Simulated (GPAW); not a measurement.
Set up this calculation in GPAW 26.7.0, as an ASE script.

* Task: band structure
* Functional: r2SCAN
* Potentials or basis: GPAW PAW data sets (gpaw-data 1.2.1)
* Cutoff: 800 eV
* Basis: pw
* k mesh: 5 × 5 × 6
* Occupations: fermi-dirac, width 0.05 eV
* Spin: no spin polarisation
* Maxiter: 150
* Band path: GXSYGZURTZ,YT,UX,SR
* Band points: 60

MgS3:

```
CELL_PARAMETERS angstrom
4.23063 0.00000 0.00000
0.00000 4.83045 0.00000
0.00000 0.00000 3.66443
ATOMIC_POSITIONS crystal
S 0.50000 0.50000 0.65472
S 0.00000 0.00000 0.34525
S 0.50000 0.00000 0.55686
Mg 0.00000 0.50000 0.10984
```

The cell comes from a database or a generator and needn't be the stable form of this composition.

One way to write it, as run:

run.py

```python
from ase import Atoms
from ase.dft.bandgap import bandgap
from ase.io import write
from ase.units import GPa
from gpaw import GPAW, PW

atoms = Atoms(['S', 'S', 'S', 'Mg'],
              cell=[[4.23063406, 0.0, 0.0],
                    [0.0, 4.83044563, 0.0],
                    [0.0, 0.0, 3.66443496]],
              scaled_positions=[[0.5, 0.5, 0.65472022],
                                [0.0, 0.0, 0.34525177],
                                [0.5, 0.0, 0.55686382],
                                [0.0, 0.5, 0.10983519]],
              pbc=True)

calc = GPAW(mode=PW(800),
            xc='MGGA_X_R2SCAN+MGGA_C_R2SCAN',
            kpts={'size': (5, 5, 6), 'gamma': True},
            occupations={'name': 'fermi-dirac', 'width': 0.05},
            nbands=26,
            convergence={'density': 1e-05, 'energy': 1e-05},
            maxiter=150,
            txt='gpaw.txt')
atoms.calc = calc
energy = atoms.get_potential_energy()
forces = atoms.get_forces()
stress = atoms.get_stress()
calc.write('gs.gpw')
write('result.traj', atoms)
print(f'Energy: {energy:.6f} eV')
print('Forces (eV/A):')
print(forces.round(4))
print('Stress (GPa):', (stress / GPa).round(3))
print('Fermi level:', round(calc.get_fermi_level(), 4), 'eV')
print(f'Gap: {bandgap(calc)[0]:.4f} eV, direct: {bandgap(calc, direct=True)[0]:.4f} eV')

path = atoms.cell.bandpath('GXSYGZURTZ,YT,UX,SR', npoints=60, eps=1e-4)
bs_calc = calc.fixed_density(kpts=path, symmetry='off', nbands=42,
                             convergence={'bands': 'CBM+6.0', 'eigenstates': 1e-6}, txt='bands.txt')
bs = bs_calc.band_structure()
bs.write('bs.json')
print(f'Gap on the path: {bandgap(bs_calc)[0]:.4f} eV')
```

Potentials or basis: GPAW PAW data sets (gpaw-data 1.2.1), pw.

Run with:

```sh
$ OMP_NUM_THREADS=1 python run.py
```

It gave:

```
Pressure                : 0.7 GPa
Largest force           : 0.384 eV/Å
Band gap along the path : none (metal or under the smearing width)
```

Caveat: the PAW data sets were made with another functional, which shifts forces and pressure a little.

Wall time 6.4 min on 1 thread of Arm Neoverse V2 (shared host), peak memory 0.55 GiB.
